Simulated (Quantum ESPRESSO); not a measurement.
# MoPt (P-6m2) in Quantum ESPRESSO: settings compared, part 2 of 2

Quantum ESPRESSO 7.5. Earlier steps stand in the parts before.

### 3 Phonons, PBE

pw.in

```
&CONTROL
  calculation = 'scf'
  prefix = 'pwscf'
  outdir = './tmp'
  pseudo_dir = './pseudo'
  tprnfor = .true.
  tstress = .true.
  disk_io = 'low'
/
&SYSTEM
  ibrav = 0
  celldm(1) = 8
  nat = 2
  ntyp = 2
  ecutwfc = 45
  ecutrho = 360
  nbnd = 22
  occupations = 'smearing'
  smearing = 'mv'
  degauss = 0.01469973
/
&ELECTRONS
  conv_thr = 4d-10
  electron_maxstep = 120
  mixing_beta = 0.5
/
ATOMIC_SPECIES
Pt   195.0840 pt_pbe_v1.4.uspp.F.UPF
Mo    95.9500 mo_pbe_v1.uspp.F.UPF
CELL_PARAMETERS alat
  0.6664768127924   0.0000000000000   0.0000000000000
 -0.3332384063962   0.5771858508963   0.0000000000000
  0.0000000000000   0.0000000000000   1.0693695577600
ATOMIC_POSITIONS crystal
Pt     0.3333333333    0.6666666667    0.5000000000
Mo     0.6666666667    0.3333333333    0.0000000000
K_POINTS automatic
11 11 6 0 0 0
```

relax.in

```
&CONTROL
  calculation = 'vc-relax'
  prefix = 'pwscf'
  outdir = './tmp'
  pseudo_dir = './pseudo'
  tprnfor = .true.
  tstress = .true.
  disk_io = 'low'
  nstep = 40
  forc_conv_thr = 0.0001
  etot_conv_thr = 1d-06
/
&SYSTEM
  ibrav = 0
  celldm(1) = 8
  nat = 2
  ntyp = 2
  ecutwfc = 45
  ecutrho = 360
  nbnd = 22
  occupations = 'smearing'
  smearing = 'mv'
  degauss = 0.01469973
/
&ELECTRONS
  conv_thr = 4d-10
  electron_maxstep = 120
  mixing_beta = 0.5
/
&IONS
  ion_dynamics = 'bfgs'
/
&CELL
  cell_dynamics = 'bfgs'
  press = 0
  press_conv_thr = 0.2
/
ATOMIC_SPECIES
Pt   195.0840 pt_pbe_v1.4.uspp.F.UPF
Mo    95.9500 mo_pbe_v1.uspp.F.UPF
CELL_PARAMETERS alat
  0.6664768127924   0.0000000000000   0.0000000000000
 -0.3332384063962   0.5771858508963   0.0000000000000
  0.0000000000000   0.0000000000000   1.0693695577600
ATOMIC_POSITIONS crystal
Pt     0.3333333333    0.6666666667    0.5000000000
Mo     0.6666666667    0.3333333333    0.0000000000
K_POINTS automatic
11 11 6 0 0 0
```

scf2.in

```
&CONTROL
  calculation = 'scf'
  prefix = 'pwscf'
  outdir = './tmp'
  pseudo_dir = './pseudo'
  tprnfor = .true.
  tstress = .true.
  disk_io = 'low'
/
&SYSTEM
  ibrav = 0
  celldm(1) = 8
  nat = 2
  ntyp = 2
  ecutwfc = 45
  ecutrho = 360
  nbnd = 22
  occupations = 'smearing'
  smearing = 'mv'
  degauss = 0.01469973
/
&ELECTRONS
  conv_thr = 1d-13
  electron_maxstep = 120
  mixing_beta = 0.5
  startingpot = 'file'
  startingwfc = 'file'
/
ATOMIC_SPECIES
Pt   195.0840 pt_pbe_v1.4.uspp.F.UPF
Mo    95.9500 mo_pbe_v1.uspp.F.UPF
CELL_PARAMETERS alat
  0.6631290979290   0.0000000000068   0.0000000000000
 -0.3315645489704   0.5742866447918   0.0000000000000
  0.0000000000000   0.0000000000000   1.0681272046097
ATOMIC_POSITIONS crystal
Pt     0.3333333333    0.6666666667    0.5000000000
Mo     0.6666666666    0.3333333334    0.0000000000
K_POINTS automatic
11 11 6 0 0 0
```

ph.in

```
phonons of MoPt
&INPUTPH
  prefix = 'pwscf'
  outdir = './tmp'
  tr2_ph = 1d-18
  fildyn = 'dyn'
  niter_ph = 90
  alpha_mix(1) = 0.4
/
0.0000000000 0.0000000000 0.0000000000
```

dynmat.in

```
&INPUT
  fildyn = 'dyn'
  asr = 'crystal'
  filout = 'dynmat.disp'
  fileig = 'dynmat.eig'
/
```

Potentials or basis: GBRV 1.5 PBE.

The run is started by

```
> OMP_NUM_THREADS=1 pw.x -in pw.in > pw.out
> OMP_NUM_THREADS=1 pw.x -in relax.in > relax.out
> OMP_NUM_THREADS=1 pw.x -in scf2.in > scf2.out
> OMP_NUM_THREADS=1 ph.x -in ph.in > ph.out
> OMP_NUM_THREADS=1 dynmat.x -in dynmat.in > dynmat.out
```

pw.out:

```text
This program is part of the open-source Quantum ESPRESSO suite
     for quantum simulation of materials; please cite
[... 9 lines left out ...]
     --------------------
     sticks:   dense  smooth     PW     G-vecs:    dense   smooth      PW
     Sum         703     361    109                24237     8593    1545

     Using Slab Decomposition

     bravais-lattice index     =            0
     lattice parameter (alat)  =       8.0000  a.u.
     unit-cell volume          =     210.6195 (a.u.)^3
     number of atoms/cell      =            2
     number of atomic types    =            2
     number of electrons       =        30.00
     number of Kohn-Sham states=           22
     kinetic-energy cutoff     =      45.0000  Ry
     charge density cutoff     =     360.0000  Ry
     scf convergence threshold =      4.0E-10
     mixing beta               =       0.5000
     number of iterations used =            8  plain     mixing
     Exchange-correlation= SLA  PW   PBE  PBE
                           (   1   4   3   4   0   0   0)

     celldm(1)=   8.000000  celldm(2)=   0.000000  celldm(3)=   0.000000
     celldm(4)=   0.000000  celldm(5)=   0.000000  celldm(6)=   0.000000

     crystal axes: (cart. coord. in units of alat)
               a(1) = (   0.666477   0.000000   0.000000 )
               a(2) = (  -0.333238   0.577186   0.000000 )
               a(3) = (   0.000000   0.000000   1.069370 )

     reciprocal axes: (cart. coord. in units 2 pi/alat)
               b(1) = (  1.500427  0.866272 -0.000000 )
               b(2) = (  0.000000  1.732544  0.000000 )
               b(3) = (  0.000000 -0.000000  0.935130 )

     PseudoPot. # 1 for Pt read from file:
     pt_pbe_v1.4.uspp.F.UPF
     Pseudo is Ultrasoft + core correction, Zval = 16.0
     Generated by new atomic code, or converted to UPF format
     Using radial grid of  985 points,  6 beta functions with:
                l(1) =   0
                l(2) =   0
                l(3) =   1
                l(4) =   1
                l(5) =   2
                l(6) =   2
     Q(r) pseudized with  8 coefficients,  rinner =    1.300   1.300   1.300
                                                       1.300   1.300

     PseudoPot. # 2 for Mo read from file:
     mo_pbe_v1.uspp.F.UPF
     Pseudo is Ultrasoft + core correction, Zval = 14.0
     Generated by new atomic code, or converted to UPF format
     Using radial grid of  889 points,  6 beta functions with:
                l(1) =   0
                l(2) =   0
                l(3) =   1
                l(4) =   1
                l(5) =   2
                l(6) =   2
     Q(r) pseudized with  6 coefficients,  rinner =    1.000   1.000   1.000
                                                       1.000   1.000

     atomic species   valence    mass     pseudopotential
     Pt               16.00   195.08400     Pt( 1.00)
     Mo               14.00    95.95000     Mo( 1.00)

     12 Sym. Ops. (no inversion) found

   Cartesian axes

     site n.     atom                  positions (alat units)
         1        Pt     tau(   1) = (  -0.0000000   0.3847906   0.5346848  )
         2        Mo     tau(   2) = (   0.3332384   0.1923953   0.0000000  )

     number of k points=    64  Marzari-Vanderbilt smearing, width (Ry)=  0.0147
                       cart. coord. in units 2pi/alat
        k(    1) = (   0.0000000   0.0000000   0.0000000), wk =   0.0027548
        k(    2) = (   0.0000000   0.0000000   0.1558551), wk =   0.0055096
        k(    3) = (   0.0000000   0.0000000   0.3117101), wk =   0.0055096
        k(    4) = (   0.0000000   0.0000000  -0.4675652), wk =   0.0027548
        k(    5) = (   0.0000000   0.1575040   0.0000000), wk =   0.0165289
        k(    6) = (   0.0000000   0.1575040   0.1558551), wk =   0.0330579
[... 56 lines left out ...]
        k(   63) = (   0.4092074   0.8662721   0.3117101), wk =   0.0330579
        k(   64) = (   0.4092074   0.8662721  -0.4675652), wk =   0.0165289

     Dense  grid:    24237 G-vectors     FFT dimensions: (  36,  36,  54)

     Smooth grid:     8593 G-vectors     FFT dimensions: (  24,  24,  40)

     Check: negative core charge=   -0.000001

     Initial potential from superposition of free atoms

     starting charge      29.4989, renormalised to      30.0000

     negative rho (up, down):  1.831E-01 0.000E+00
     Starting wfcs are   25 randomized atomic wfcs

     Self-consistent Calculation

     iteration #  1     ecut=    45.00 Ry     beta= 0.50
     Davidson diagonalization with overlap
     ethr =  1.00E-02,  avg # of iterations =  4.2

     negative rho (up, down):  1.677E-01 0.000E+00

     total energy              =    -347.79493987 Ry
     estimated scf accuracy    <       4.01972463 Ry

     iteration #  2     ecut=    45.00 Ry     beta= 0.50
     Davidson diagonalization with overlap
     ethr =  1.00E-02,  avg # of iterations =  2.3
[... 87 lines left out ...]
     iteration # 12     ecut=    45.00 Ry     beta= 0.50
     Davidson diagonalization with overlap
     ethr =  6.04E-12,  avg # of iterations =  1.7

     negative rho (up, down):  1.729E-01 0.000E+00

     End of self-consistent calculation

          k = 0.0000 0.0000 0.0000 (  1087 PWs)   bands (ev):

   -39.4900 -31.6805 -31.3292 -31.3292 -13.6575 -12.9465 -12.9465  12.4928
    15.3825  17.9658  17.9658  19.2528  19.3435  19.3435  21.0103  21.0103
    22.0041  23.7879  23.7879  30.0414  35.1378  37.2568

          k = 0.0000 0.0000 0.1559 (  1092 PWs)   bands (ev):

   -39.4906 -31.6784 -31.3292 -31.3292 -13.6657 -12.9466 -12.9466  12.7356
    15.4902  17.9228  17.9228  19.0299  19.2801  19.2801  21.1737  21.1737
    21.1997  23.7992  23.7992  31.2542  34.7302  37.2647
[... 367 lines left out ...]
          k = 0.4092 0.8663-0.4676 (  1058 PWs)   bands (ev):

   -39.3204 -31.6365 -31.5633 -31.5066 -13.7399 -13.5466 -13.4955  16.3675
    16.4784  17.0568  17.2791  17.9508  19.8295  20.6047  21.3138  21.9674
    23.8853  27.3755  29.1160  29.5676  31.3089  32.2710

     the Fermi energy is    21.6927 ev

!    total energy              =    -350.05957836 Ry
     estimated scf accuracy    <          3.8E-10 Ry
     smearing contrib. (-TS)   =       0.00042502 Ry
     internal energy E=F+TS    =    -350.06000338 Ry

     The total energy is F=E-TS. E is the sum of the following terms:
     one-electron contribution =     -41.73090326 Ry
     hartree contribution      =      43.59746995 Ry
     xc contribution           =     -76.23905745 Ry
     ewald contribution        =    -275.68751261 Ry

     convergence has been achieved in  12 iterations

     negative rho (up, down):  1.729E-01 0.000E+00

     Forces acting on atoms (cartesian axes, Ry/au):

     atom    1 type  1   force =     0.00000000    0.00000000    0.00000000
     atom    2 type  2   force =    -0.00000000   -0.00000000    0.00000000

     Total force =     0.000000     Total SCF correction =     0.000000

     Computing stress (Cartesian axis) and pressure

     negative rho (up, down):  1.729E-01 0.000E+00
          total   stress  (Ry/bohr**3)                   (kbar)     P=      -29.17
  -0.00022015  -0.00000000   0.00000000          -32.39       -0.00        0.00
  -0.00000000  -0.00022015   0.00000000           -0.00      -32.39        0.00
   0.00000000  -0.00000000  -0.00015454            0.00       -0.00      -22.73

=------------------------------------------------------------------------------=
   JOB DONE.
=------------------------------------------------------------------------------=
```

relax.out:

```text
This program is part of the open-source Quantum ESPRESSO suite
     for quantum simulation of materials; please cite
[... 9 lines left out ...]
     --------------------
     sticks:   dense  smooth     PW     G-vecs:    dense   smooth      PW
     Sum         703     361    109                24237     8593    1545
[... 3470 lines left out ...]
  -0.00000204  -0.00000000  -0.00000000           -0.30       -0.00       -0.00
   0.00000000  -0.00000204   0.00000000            0.00       -0.30        0.00
  -0.00000000   0.00000000  -0.00000121           -0.00        0.00       -0.18

=------------------------------------------------------------------------------=
   JOB DONE.
=------------------------------------------------------------------------------=
```

scf2.out:

```text
This program is part of the open-source Quantum ESPRESSO suite
     for quantum simulation of materials; please cite
[... 9 lines left out ...]
     --------------------
     sticks:   dense  smooth     PW     G-vecs:    dense   smooth      PW
     Sum         691     349    109                24009     8533    1509
[... 649 lines left out ...]
  -0.00000206  -0.00000000  -0.00000000           -0.30       -0.00       -0.00
  -0.00000000  -0.00000206   0.00000000           -0.00       -0.30        0.00
  -0.00000000   0.00000000  -0.00000122           -0.00        0.00       -0.18

=------------------------------------------------------------------------------=
   JOB DONE.
=------------------------------------------------------------------------------=
```

Run time: 12 min. Hardware: 1 thread of Arm Neoverse V1, shared host; peak memory 0.14 GiB.

Results:

| Property | Result |
| --- | --- |
| Free energy | -4762.8055 eV |
| Relaxed volume | 15.43 Å³/atom |
| Relaxed cell | a = 2.807 Å, b = 2.807 Å, c = 4.522 Å, α = 90.00°, β = 90.00°, γ = 120.00° |
| Space group after relaxing (to 0.05 Å) | P-6m2 (No. 187) |
| Pressure after relaxing | 0.0 GPa |
| Band gap on the k mesh | none (metal or under the smearing width) |
| Highest phonon frequency at Γ | 210 cm⁻¹ |

The path:
| step | energy change (eV) | largest force (eV/Å) | pressure (GPa) | volume (Å³) |
| --- | --- | --- | --- | --- |
| 1 | 0.0000 | 0.0000 | -2.92 | 31.21 |
| 2 | -0.0030 | 0.0000 | 1.03 | 30.75 |
| 3 | -0.0034 | 0.0000 | 0.01 | 30.86 |
| 4 | -0.0035 | 0.0000 | -0.02 | 30.86 |
| 5 | -0.0035 | 0.0000 | 0.00 | 30.86 |

Final structure:
```xyz
2
Lattice="2.8073 0.0000 0.0000 -1.4037 2.4312 0.0000 0.0000 0.0000 4.5218" Properties=species:S:1:pos:R:3 pbc="T T T"
Pt    0.0000    1.6208    2.2609
Mo    1.4037    0.8104    0.0000
```

Phonon frequencies in cm⁻¹ (negative: imaginary):
| q point | frequencies |
| --- | --- |
| (0.000, 0.000, 0.000) | -1 -1 0 146 146 210 |

Optical modes at Γ, degenerate ones joined:
| cm⁻¹ | components | symmetry | active in |
| --- | --- | --- | --- |
| 146 | 2 | E' | IR and Raman |
| 210 | 1 | A''2 | IR |

Caveat: the mesh is thin for the phonons of a metal.
